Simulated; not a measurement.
# What moves the pressure of YbS?

```xyz
2
Lattice="0.0000 2.8385 2.8385 2.8385 0.0000 2.8385 2.8385 2.8385 0.0000" Properties=species:S:1:pos:R:3 pbc="T T T"
Yb    2.8385    2.8385    2.8385
S     0.0000    0.0000    0.0000
```

Atoms are numbered in the order listed.

The cell comes from COD entry 1538573, which wasn't checked; take it as a given geometry.

Semilocal functionals without a Hubbard term describe localised f shells poorly; where the shell is localised, the real material differs.

All numbers below come from DFT, PBE, all-electron LAPW, scalar-relativistic.

Sampling and basis: a Γ-centred 10×10×10 k mesh, Fermi–Dirac smearing of 0.08 eV, basis error target 0.25 meV/atom, no spin polarisation.

Spin–orbit coupling is off unless a change turns it on.

In this reference run the pressure is -2.8 GPa (positive in compression). Each change below is made alone, on the same k mesh, with fractional coordinates held unless an atom is moved; x, y and z are the Cartesian axes.

(1) One change shifts the pressure by +1.1 GPa. Which?
A. functional pbesol
B. z strained by +2 % at fixed volume
C. atom 2 (S) moved by (0.1414, 0.1414, 0.0000) Å
D. no relativity
E. spin-orbit coupling on
F. functional lda

## Answers

(1) C. The others give: z strained by +2 % at fixed volume, +0.1 GPa; spin-orbit coupling on, -1.0 GPa; no relativity, +9.8 GPa; functional lda, -5.9 GPa; functional pbesol, -3.5 GPa.

Time and hardware: 7 timed runs behind this (inputs of 2 atoms) took 20 s to 5.5 min of wall time each (median 30 s), on one thread (processor not recorded). The program was a development build.
